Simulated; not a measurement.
# YbS: the effect of functional

The system is YbS.

```xyz
2
Lattice="0.0000 2.7806 2.7806 2.7806 0.0000 2.7806 2.7806 2.7806 0.0000" Properties=species:S:1:pos:R:3 pbc="T T T"
Yb    2.7806    2.7806    2.7806
S     0.0000    0.0000    0.0000
```

The cell isn't the ideal one: volume scaled by 0.94.

Alike in all runs:

| Quantity | Value |
| --- | --- |
| Program | unnamed code |
| Task | single point |
| Potentials or basis | all-electron LAPW, scalar-relativistic |
| Cutoff | 240 eV (chosen from the basis error) |
| Basis error allowed | 0.001 eV/atom |
| k mesh | 8 × 8 × 8 |
| Occupations | fermi-dirac, width 0.05 eV |
| Spin | collinear spin, ferromagnetic start |
| Starting moments | [1.0, 0.0] μB |

| functional | pressure (GPa) |
| --- | --- |
| LDA | -5.9 |
| PBEsol | ? |
| r2SCAN | -0.1 |

Problem. What does the run with functional PBEsol give?

Solution. Pressure -3.2 GPa.

Caveats: an open f shell can end in a state above the lowest; the starting moments weren't kept.

Runs at the PBE level aren't shown here.

Wall times with 2 atoms in the input: LDA single point, 18 s; PBEsol single point, 19 s; r2SCAN single point, 29 s. They ran on 2 threads of Intel Xeon Platinum 8375C (Ice Lake). The times give a sense of scale, and aren't a controlled comparison. The hosts were shared, so the times are rough. The program was a development build.
